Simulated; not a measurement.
**VO2 under changes of volume**

One of the cells (10.281 Å³/atom); the others are scaled copies at fixed shape and fractional positions:

```
V O
1.0
     5.43648    0.00000    0.00000
     0.00000    4.50496    0.00000
    -2.03680    0.00000    5.03763
V O
4 8
Cartesian
  0.8552 0.0190 1.2351
  3.5629 2.2715 1.2837
  2.5445 4.4860 3.8025
  -0.1632 2.2335 3.7540
  1.9734 1.3453 0.5085
  2.4447 3.5978 2.0103
  1.4263 3.1596 4.5291
  0.9550 0.9072 3.0274
  -1.2905 3.5964 4.5386
  3.6718 1.3439 3.0178
  4.6902 0.9086 0.4990
  -0.2721 3.1611 2.0198
```

The cell is a database's computed one.

- Program: an electronic-structure code
- Functional: PBEsol
- Dispersion: D4
- Potentials or basis: built-in PAW
- Cutoff: 420 eV (not typed: the program's choice for these potentials)
- k mesh: 5 × 6 × 5
- Occupations: fermi-dirac, width 0.05 eV
- Spin: collinear spin, ferromagnetic start
- Starting moments: [2.0, 2.0, 2.0, 2.0, 0.0, 0.0, 0.0, 0.0, 0.0, 0.0, 0.0, 0.0] μB

```tsv
volume (Å³/atom)	energy over the lowest point (meV/atom)	pressure (GPa)	largest force (eV/Å)
9.665	0.00	-4.4	0.417
9.870	9.13	-9.5	0.388
10.076	24.29	-13.9	0.361
10.281	44.89	-17.9	0.334
10.487	70.23	-21.4	0.309
10.693	99.87	-24.5	0.340
10.898	?	?	?
```

Question: What does the run at 10.898 Å³/atom give?

Answer: Energy over the lowest point 133.22 meV/atom; pressure -27.2 GPa; largest force 0.369 eV/Å.

Worked out: A Birch-Murnaghan fit of order 3 (a polynomial in V^(-2/3)) to the other rows has its minimum at 9.50 Å³/atom, just outside them, with B0 = V·E''(V) = 272 GPa and B' = 4.6 at fixed shape and positions, which overstates the stiffness. It gives 133.06 meV/atom at 10.898 Å³/atom, against the run's 133.22, and -dE/dV = -27.3 GPa, against -27.2.

Energies are extrapolated to zero smearing.

Caveats: pairwise dispersion overbinds metals, which lowers pressure and volume; the PAW data sets come from PBE, with cores solved anew for the run's functional, which leaves a small shift of forces and pressure.

Cost: 7 timed runs behind this (PBEsol+D4 single point; inputs of 12 atoms) took 34 to 49 s of wall time each (median 41 s), on 2 threads of Arm Neoverse V2. Launch command: `dft run input.yaml --threads 2 --pin off --max-ram 5120MiB --backend cpu --events-out ev --progress --plain --runs-dir out`. The hosts were shared with other jobs. The program was a development build.
